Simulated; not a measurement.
Mo2C, 3 atoms in the cell. It takes space group P-3m1 (No. 164, trigonal). Conventional cell: a = 3.056 Å, b = 3.056 Å, c = 4.639 Å, α = 90.00°, β = 90.00°, γ = 120.00°. Around Mo (site symmetry 3m) lie 3 C at 2.11 Å. C (site symmetry -3m) is surrounded by 6 Mo at 2.11 Å. The cell comes from a database or a generator and needn't be the stable form of this composition.

* Program: an electronic-structure code
* Task: band structure
* Functional: PBEsol
* Potentials or basis: built-in PAW
* Cutoff: 420 eV (not typed: the program's choice for these potentials)
* k mesh: 10 × 10 × 6
* Occupations: fermi-dirac, width 0.05 eV
* Spin: no spin polarisation
* Hubbard terms: Mo d U = 3 eV
* Path: [["G", "M", "K", "G", "A", "L", "H", "A"], ["L", "M"], ["K", "H"]]
* Points for each segment of the path: 14
* Hubbard projectors: ortho-atomic (the default)
* Double counting: fll (the default)

Potentials or basis: built-in PAW.

Command:

```bash
$ dft run input.yaml --threads 2 --pin off --max-ram 5632MiB --backend cpu --events-out ev --progress --plain --runs-dir out
```

Hardware: 2 threads of AMD EPYC (Zen 3), with other jobs on the host.

Task: Estimate the wall time of this run.

Result: Run time: 7.4 s on 2 threads of AMD EPYC (Zen 3), with other jobs on the host, peak memory 0.42 GiB. Counts: scf iterations 9, plane waves 735, k points 72, bands 23.
